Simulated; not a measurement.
**AlIr: how the free axis answers a strain**

AlIr, Pm-3m, a = 3.016 Å. The structure is a Materials Project entry; whether it is the stable form wasn't checked. The program: PBE, PAW, 420 eV, Γ-centred 14×14×14 mesh on 2 atoms, Gaussian smearing 0.10 eV; no spin polarisation. Series: biaxial strain in the a-b plane, c and atoms relaxed; x is the strain in per cent. y is the change of c in per cent of 3.016 Å.

| x (%) | y (%) |
| --- | --- |
| -6.0 | ? |
| -4.0 | 6.43 |
| -2.0 | 3.09 |
| 0.0 | 0.00 |
| 2.0 | -1.62 |
| 4.0 | -2.92 |
| 6.0 | -4.03 |

Task: Fit y = c1 x + c2 x² to the other rows, say what c1 measures, and predict the missing y.

Result: Least squares on the rows shown. y = −1.209 x + 0.09685 x². With no stress along c, c1 = −2C12/C11 = -1.209. With a term in x³ added, the coefficient of x becomes -1.087, 10 % less, which shows how far this figure hangs on the form. At x = -6.0 the fit asked for gives 10.74 %. The run gave 10.48 %, so the fit is 0.26 % too high, within the rms miss on the fitted rows (0.30 %).

Spin–orbit coupling is left out, which can shift energies with elements as heavy as these.

Wall-clock times with 2 atoms in the input, where recorded: PBE single point, 2.6 s; PBE cell relaxation (6 runs), 38 to 74 s each. They ran on one thread (processor not recorded). This isn't a like-for-like benchmark. The program was a development build.
